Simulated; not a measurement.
## Pressure against volume: ThN

```yaml
crystal:
  lattice:
    - [0.00000, 2.57500, 2.57500]
    - [2.57500, 0.00000, 2.57500]
    - [2.57500, 2.57500, 0.00000]
  atoms:
    - { symbol: Th, position: [0.50000, 0.50000, 0.50000] }
    - { symbol: N, position: [0.00000, 0.00000, 0.00000] }
```

Conventional cell: a = 5.150 Å, b = 5.150 Å, c = 5.150 Å, α = 90.00°, β = 90.00°, γ = 90.00°. Around Th (atom 1) lie 6 N at 2.58 Å. N (atom 2) is surrounded by 6 Th at 2.58 Å.

The cell is COD entry 1538279, as deposited and not checked against the literature; nothing was relaxed.

No spin–orbit coupling, which matters for the heavy atoms here.

These are results of an electronic-structure code, DFT, PBE, all-electron LAPW, scalar-relativistic, not measurements.

For LAPW: a Γ-centred 10×10×10 k mesh, Fermi–Dirac smearing of 0.03 eV, basis error target 0.5 meV/atom, no spin polarisation.

The cell above is scaled evenly, with fractional coordinates and shape held.

| V/V(cell) | V (Å³/atom) | P, LAPW (GPa) |
| --- | --- | --- |
| 0.9405 | 16.058 | 15.58 |
| 0.9700 | 16.562 | ? |
| 1.0000 | 17.074 | 2.50 |
| 1.0300 | 17.586 | -2.73 |
| 1.0600 | 18.098 | ? |

Problem. Give the missing entry: row "1.0600", column "P, LAPW (GPa)".

Solution. -7.22.

Problem. What belongs in the row "0.9700", column "P, LAPW (GPa)"?

Solution. 8.60.

Problem. What do Birch–Murnaghan fits to the pressures give?

Solution. LAPW: V0 = 17.31 Å³/atom, B0 = 178 GPa, B0′ = 4.2.

Cost: 5 timed runs behind this (inputs of 2 atoms) took 13 to 25 s of wall time each (median 18 s), on one thread (processor not recorded). The program was a development build.
